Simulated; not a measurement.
## Deforming RbCl

```
CELL_PARAMETERS angstrom
0.00000 3.27400 3.27400
3.27400 0.00000 3.27400
3.27400 3.27400 0.00000
ATOMIC_POSITIONS crystal
Rb 0.00000 0.00000 0.00000
Cl 0.50000 0.50000 0.50000
```

Atom numbers follow the list: Rb1, Cl2.

The conventional cell has a = 6.548 Å, b = 6.548 Å, c = 6.548 Å, α = 90.00°, β = 90.00°, γ = 90.00°. Rb (atom 1) has 6 Cl at 3.27 Å as nearest neighbours. Cl (atom 2) is surrounded by 6 Rb at 3.27 Å.

The cell is COD entry 8103714, as deposited and not checked against the literature; nothing was relaxed. It differs from other determinations.

These are results of DFT, PBEsol, all-electron LAPW, scalar-relativistic, not measurements.

The runs use a Γ-centred 7×7×7 k mesh, Fermi–Dirac smearing of 0.02 eV, basis error target 1 meV/atom, no spin polarisation.

The unchanged cell is at -0.04 GPa.

Semilocal functionals give too small gaps.

x, y and z are the Cartesian axes of the cell as listed; fractional coordinates follow a strain, and an engineering shear is twice the off-diagonal strain component.

Question: One change gave: energy change under 1 meV/atom; stress change (xx, yy, zz, yz, xz, xy) 0.00, 0.00, 0.00, -0.11, -0.11, -0.11 GPa, compression positive; gap on the k mesh 4.89 → 4.87 eV. Which change was it?
A. equal xy, yz and zx engineering shear strains of -2 %
B. equal xy, yz and zx engineering shear strains of -1 %
C. equal xy, yz and zx engineering shear strains of +2 %
D. equal xy, yz and zx engineering shear strains of +1 %

Answer: C. For equal xy, yz and zx engineering shear strains of -2 %: energy change under 1 meV/atom; stress change (xx, yy, zz, yz, xz, xy) 0.00, 0.00, 0.00, 0.10, 0.10, 0.10 GPa, compression positive; gap on the k mesh 4.89 → 4.86 eV. For equal xy, yz and zx engineering shear strains of -1 %: energy change under 1 meV/atom; stress change (xx, yy, zz, yz, xz, xy) 0.00, 0.00, 0.00, 0.05, 0.05, 0.05 GPa, compression positive; gap on the k mesh 4.89 → 4.88 eV. For equal xy, yz and zx engineering shear strains of +1 %: energy change under 1 meV/atom; stress change (xx, yy, zz, yz, xz, xy) 0.00, 0.00, 0.00, -0.05, -0.05, -0.05 GPa, compression positive; gap on the k mesh 4.89 → 4.88 eV.

Timing: 5 timed runs behind this (inputs of 2 atoms) took 4.5 to 9.6 s of wall time each (median 9.2 s), on one thread of Arm Neoverse V2 or Intel Xeon 6975P-C (Granite Rapids). Launch command: `dft run input.yaml --threads 1 --pin off --max-ram 3072MiB --backend cpu --events-out ev --progress --plain --runs-dir out`. The hosts were shared, and the program was a development build.
